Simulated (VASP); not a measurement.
# MnO2 (P-3m1) in VASP: notebook, part 2 of 3

VASP 6.6.1. The steps go on from the part before.

**5. Single point, r2SCAN, collinear spin, ferromagnetic start**

Contents of INCAR:

```
SYSTEM = MnO2
PREC = Accurate ; ENCUT = 220
EDIFF = 1E-6 ; ISMEAR = 0
SIGMA = 0.05 ; LREAL = .FALSE.
LASPH = .TRUE. ; NELM = 100
ALGO = Normal ; ISIF = 2
LWAVE = .FALSE. ; LCHARG = .FALSE.
ISPIN = 2 ; MAGMOM = 4 0 0
LORBIT = 11 ; LMAXMIX = 4
METAGGA = R2SCAN ; LMIXTAU = .TRUE.
ADDGRID = .FALSE.
```

Contents of KPOINTS:

```
Automatic mesh
0
G
  9 9 5
  0 0 0
```

Contents of POSCAR:

```
MnO2
1.0
    2.8565781804      0.0000000000      0.0000000000
   -1.4282890902      2.4738692722      0.0000000000
    0.0000000000      0.0000000000      4.6013740589
Mn O
1 2
Direct
    0.0000000000      0.0000000000      0.5000000000
    0.3333333333      0.6666666667      0.7062925700
    0.6666666667      0.3333333333      0.2937074300
```

Potentials or basis: VASP PAW PBE potentials, release 64 (Mn_pv, O).

Launch:

```console
cat potpaw_PBE.64/Mn_pv/POTCAR potpaw_PBE.64/O/POTCAR > POTCAR
mpirun -np 1 vasp_std > vasp.out
```

OUTCAR:

```text
SYSTEM = MnO2
   PREC = Accurate
   ENCUT = 220
   EDIFF = 1E-6
   ISMEAR = 0
   LREAL = .FALSE.
   LASPH = .TRUE.
   NELM = 100
   ISIF = 2
   ISPIN = 2
   LORBIT = 11
   METAGGA = R2SCAN

 Found     50 irreducible k-points:

 Following reciprocal coordinates:
            Coordinates               Weight
  0.000000  0.000000  0.000000      1.000000
  0.111111  0.000000  0.000000      6.000000
  0.222222  0.000000  0.000000      6.000000
  0.333333  0.000000  0.000000      6.000000
  0.444444  0.000000  0.000000      6.000000
  0.111111  0.111111  0.000000      6.000000
   k-points           NKPTS =     50   k-points in BZ     NKDIM =     50   number of bands    NBANDS=     18
   number of dos      NEDOS =    301   number of ions     NIONS =      3
   total plane-waves  NPLWV =   4704
   dimension x,y,z NGX =    14 NGY =   14 NGZ =   24
   dimension x,y,z NGXF=    28 NGYF=   28 NGZF=   48
   ions per type =               1   2
   NGX,Y,Z   is equivalent  to a cutoff of   8.15,  8.15,  8.67 a.u.
   NGXF,Y,Z  is equivalent  to a cutoff of  16.30, 16.30, 17.34 a.u.
 SYSTEM =  MnO2
   PREC   = accura    normal or accurate (medium, high low for compatibility)
   ISTART =      0    job   : 0-new  1-cont  2-samecut
   ICHARG =      2    charge: 1-file 2-atom 10-const
   ISPIN  =      2    spin polarized calculation?
   LNONCOLLINEAR =      F non collinear calculations
   LSORBIT =      F    spin-orbit coupling
   LASPH  =      T    aspherical Exc in radial PAW
   ENCUT  =  220.0 eV  16.17 Ry    4.02 a.u.   3.45  3.45  5.56*2*pi/ulx,y,z
   NELM   =    100;   NELMIN=  2; NELMDL= -5     # of ELM steps
   EDIFF  = 0.1E-05   stopping-criterion for ELM
   LREAL  =      F    real-space projection
   EDIFFG = 0.1E-04   stopping-criterion for IOM
   NSW    =      0    number of steps for IOM
   IBRION =     -1    ionic relax: 0-MD 1-quasi-New 2-CG
   NFREE  =      0    steps in history (QN), initial steepest desc. (CG)
   ISIF   =      2    stress and relaxation
   ISYM   =      2    0-nonsym 1-usesym 2-fastsym
   POTIM  = 0.5000    time-step for ionic-motion
   TEBEG  =    0.0;   TEEND  =   0.0 temperature during run
   PSTRESS=    0.0 pullay stress
   NELECT =      25.0000    total number of electrons
   NUPDOWN=      -1.0000    fix difference up-down
   EMIN   =  10.00;   EMAX   =-10.00  energy-range for DOS
   EFERMI =   0.00;   METHOD = LEGACY
   ISMEAR =     0;   SIGMA  =   0.05  broadening in eV -4-tet -1-fermi 0-gaus
   EFERMI_NEDOS =   21; number of points for ismear=-14 and -15
   IALGO  =     38    algorithm
   IMIX   =      4    mixing-type and parameters
     AMIX     =   0.40;   BMIX     =  1.00
     AMIX_MAG =   1.60;   BMIX_MAG =  1.00
  volume/ion in A,a.u.               =      10.84        73.15
  Fermi-wavevector in a.u.,A,eV,Ry     =   1.499747  2.834111 30.602787  2.249241
  Thomas-Fermi vector in A             =   2.611337
   LORBIT       =     11    0 simple, 1 ext, 2 COOP (PROOUT), +10 PAW based schemes
   METAGGA = R2SCAN    functional components
   LHFCALC =     F    Hartree Fock is set to
   AEXX    =    0.0000 exact exchange contribution
   IVDW    =     0    specifies the selected vdW correction
   LEPSILON=     F    determine dielectric tensor
   LRPA    =     F    only Hartree local field effects (RPA)
 spin polarized calculation
 Gauss-broadening in eV      SIGMA  =   0.05
  energy-cutoff  :      220.00
  volume of cell :       32.52
 maximum number of plane-waves:       252
 NGX is ok and might be reduce to    14
   NGX =  7   NGY =  7   NGZ = 11

 number of electron      24.9999804 magnetization       2.9999925

 Free energy of the ion-electron system (eV)
  ---------------------------------------------------
  ext. energy  EPLUGINS =         0.00000000
  ---------------------------------------------------
  free energy    TOTEN  =       -33.01922575 eV

  energy without entropy =      -33.01922575  energy(sigma->0) =      -33.01922575

 E-fermi :   2.9379     XC(G=0): -11.5361

 val. band max:        2.6108017616   @ k =   0.0000   0.0000   0.4000
 cond. band min:       4.3838061040   @ k =   0.0000   0.0000   0.0000
 fundamental gap:      1.7730043424
 Fermi energy:         2.9379493103

 spin component 1

 k-point     1 :       0.0000    0.0000    0.0000
  band No.  band energies     occupation
      1     -49.8110      1.00000
      2     -49.7252      1.00000
      3     -49.7249      1.00000
      4     -18.4833      1.00000
      5     -16.4028      1.00000
      6      -3.9988      1.00000
[... 10 lines left out ...]
     17      10.3607      0.00000
     18      14.0800      0.00000

 k-point     2 :       0.1111    0.0000    0.0000
  band No.  band energies     occupation
      1     -49.7921      1.00000
      2     -49.7678      1.00000
      3     -49.7426      1.00000
      4     -18.3436      1.00000
      5     -16.4516      1.00000
      6      -3.7986      1.00000
[... 10 lines left out ...]
     17      10.9753      0.00000
     18      14.7599      0.00000

 k-point     3 :       0.2222    0.0000    0.0000
  band No.  band energies     occupation
      1     -49.8282      1.00000
      2     -49.7808      1.00000
      3     -49.7772      1.00000
      4     -17.9438      1.00000
      5     -16.5866      1.00000
      6      -3.6012      1.00000
[... 34 lines left out ...]
 k-point     5 :       0.4444    0.0000    0.0000
  band No.  band energies     occupation
      1     -49.8141      1.00000
      2     -49.7716      1.00000
      3     -49.7214      1.00000
      4     -17.0564      1.00000
      5     -16.7965      1.00000
      6      -4.2530      1.00000
[... 10 lines left out ...]
     17      15.3177      0.00000
     18      17.0424      0.00000

 k-point     6 :       0.1111    0.1111    0.0000
  band No.  band energies     occupation
      1     -49.8004      1.00000
      2     -49.7830      1.00000
      3     -49.7464      1.00000
      4     -18.0628      1.00000
      5     -16.5391      1.00000
      6      -3.5120      1.00000
[... 10 lines left out ...]
     17      12.0578      0.00000
     18      15.8791      0.00000

 [... further k-points ...]

 spin component 2

 k-point     1 :       0.0000    0.0000    0.0000
  band No.  band energies     occupation
      1     -45.6779      1.00000
      2     -45.6777      1.00000
      3     -45.5231      1.00000
      4     -18.4318      1.00000
      5     -16.3610      1.00000
      6      -2.9328      1.00000
[... 10 lines left out ...]
     17      10.9222      0.00000
     18      14.7771      0.00000

 k-point     2 :       0.1111    0.0000    0.0000
  band No.  band energies     occupation
      1     -45.7238      1.00000
      2     -45.6951      1.00000
      3     -45.5033      1.00000
      4     -18.2907      1.00000
      5     -16.4076      1.00000
      6      -2.7294      1.00000
[... 10 lines left out ...]
     17      11.4941      0.00000
     18      15.4713      0.00000

 k-point     3 :       0.2222    0.0000    0.0000
  band No.  band energies     occupation
      1     -45.7958      1.00000
      2     -45.7307      1.00000
      3     -45.4887      1.00000
      4     -17.8872      1.00000
      5     -16.5394      1.00000
      6      -2.6049      1.00000
[... 34 lines left out ...]
 k-point     5 :       0.4444    0.0000    0.0000
  band No.  band energies     occupation
      1     -45.8109      1.00000
      2     -45.7309      1.00000
      3     -45.4254      1.00000
      4     -16.9976      1.00000
      5     -16.7436      1.00000
      6      -3.2604      1.00000
[... 10 lines left out ...]
     17      15.7670      0.00000
     18      17.5442      0.00000

 k-point     6 :       0.1111    0.1111    0.0000
  band No.  band energies     occupation
      1     -45.7643      1.00000
      2     -45.7011      1.00000
      3     -45.4922      1.00000
      4     -18.0073      1.00000
      5     -16.4922      1.00000
      6      -2.5692      1.00000
[... 10 lines left out ...]
     17      12.5263      0.00000
     18      16.6038      0.00000

 [... further k-points ...]

------------------------ aborting loop because EDIFF is reached ----------------------------------------

  FORCE on cell =-STRESS in cart. coord.  units (eV):
  Direction    XX          YY          ZZ          XY          YZ          ZX
  --------------------------------------------------------------------------------------
  -------------------------------------------------------------------------------------
  Total      -36.4308899    -36.4308899    -38.1329557      0.0000000     -0.0000000      0.0000000
  in kB    -1795.0227676  -1795.0227677  -1878.8869533      0.0000000     -0.0000000      0.0000000
  external PRESSURE =   -1822.9774962 kB  Pullay stress =       0.0000000 kB

 VOLUME and BASIS-vectors are now :
 -----------------------------------------------------------------------------
  energy-cutoff  :      220.00
  volume of cell :       32.52
      direct lattice vectors                 reciprocal lattice vectors
     2.856578180  0.000000000  0.000000000     0.350069187  0.202112539  0.000000000
    -1.428289090  2.473869272  0.000000000     0.000000000  0.404225078  0.000000000
     0.000000000  0.000000000  4.601374059     0.000000000  0.000000000  0.217326387

 POSITION                                       TOTAL-FORCE (eV/Angst)
 -----------------------------------------------------------------------------------
      0.00000      0.00000      2.30069         0.000000      0.000000      0.000000
     -0.00000      1.64925      3.24992         0.000000     -0.000000      0.655093
      1.42829      0.82462      1.35146        -0.000000      0.000000     -0.655093
 -----------------------------------------------------------------------------------
    total drift:                                0.000000      0.000000      0.000000

  FREE ENERGIE OF THE ION-ELECTRON SYSTEM (eV)
  ---------------------------------------------------
  free  energy   TOTEN  =       -33.0192257544 eV

  energy  without entropy=      -33.0192257544  energy(sigma->0) =      -33.01922575

 total charge

# of ion       s       p       d       tot
------------------------------------------
    1        0.391   6.506   4.889  11.786
    2        1.851   3.563   0.000   5.414
    3        1.851   3.563   0.000   5.414
--------------------------------------------------
tot          4.092  13.632   4.889  22.613

 magnetization (x)

# of ion       s       p       d       tot
------------------------------------------
    1        0.031   0.039   2.893   2.963
    2        0.004   0.000   0.000   0.005
    3        0.004   0.000   0.000   0.005
--------------------------------------------------
tot          0.040   0.040   2.893   2.973
```

OSZICAR:

```text
N       E                     dE             d eps       ncg     rms          rms(c)
DAV:   1     0.121286895080E+03    0.12129E+03   -0.10214E+04  3922   0.904E+02
DAV:   2    -0.390719346487E+02   -0.16036E+03   -0.15576E+03  3998   0.302E+02
DAV:   3    -0.454252312130E+02   -0.63533E+01   -0.63321E+01  3858   0.670E+01
DAV:   4    -0.454705217641E+02   -0.45291E-01   -0.45264E-01  3896   0.574E+00
DAV:   5    -0.454709095174E+02   -0.38775E-03   -0.38773E-03  3818   0.533E-01    0.290E+01
DAV:   6    -0.345337984386E+02    0.10937E+02   -0.52155E+01  3792   0.805E+01    0.198E+01
DAV:   7    -0.329894518582E+02    0.15443E+01   -0.18062E+01  3940   0.475E+01    0.110E+01
DAV:   8    -0.328516577624E+02    0.13779E+00   -0.15112E+00  3694   0.130E+01    0.442E+00
DAV:   9    -0.328759768152E+02   -0.24319E-01   -0.32782E-01  3732   0.492E+00    0.173E+00
DAV:  10    -0.330155632604E+02   -0.13959E+00   -0.78989E-02  3712   0.280E+00    0.293E-01
DAV:  11    -0.330189869079E+02   -0.34236E-02   -0.61659E-03  3776   0.651E-01    0.186E-01
DAV:  12    -0.330192034472E+02   -0.21654E-03   -0.51817E-04  3826   0.172E-01    0.760E-02
DAV:  13    -0.330191405758E+02    0.62871E-04   -0.47267E-04  3866   0.229E-01    0.477E-02
DAV:  14    -0.330192287992E+02   -0.88223E-04   -0.88786E-05  3702   0.107E-01    0.118E-02
DAV:  15    -0.330192205395E+02    0.82597E-05   -0.10322E-05  3832   0.307E-02    0.455E-03
DAV:  16    -0.330192271433E+02   -0.66037E-05   -0.15836E-06  2366   0.110E-02    0.196E-03
DAV:  17    -0.330192253171E+02    0.18262E-05   -0.37086E-07  2096   0.476E-03    0.715E-04
DAV:  18    -0.330192257544E+02   -0.43733E-06   -0.42530E-08  1828   0.166E-03
   1 F= -.33019226E+02 E0= -.33019226E+02  d E =-.628530E-22  mag=     3.0000
```

It took 30 s on 1 thread of Intel Xeon 6975P-C (Granite Rapids), shared host; peak memory 0.13 GiB.

The run converged, but a check on its numbers failed (symmetry, net force, bounds or a known fault of this set-up), so they aren't taken as properties of the crystal.

Caveat: the cutoff lies under the usual one of these potentials, so the numbers hold a large basis-set error; the pressure on the cell as given is tens of GPa; the PAW data sets were made with another functional, which shifts forces and pressure a little; an odd mesh through Γ misses points on the zone boundary, where band edges often lie; a cell with one magnetic atom can't hold antiferromagnetic order, which such compounds often take.

(Part 2 of 3 ends here.)
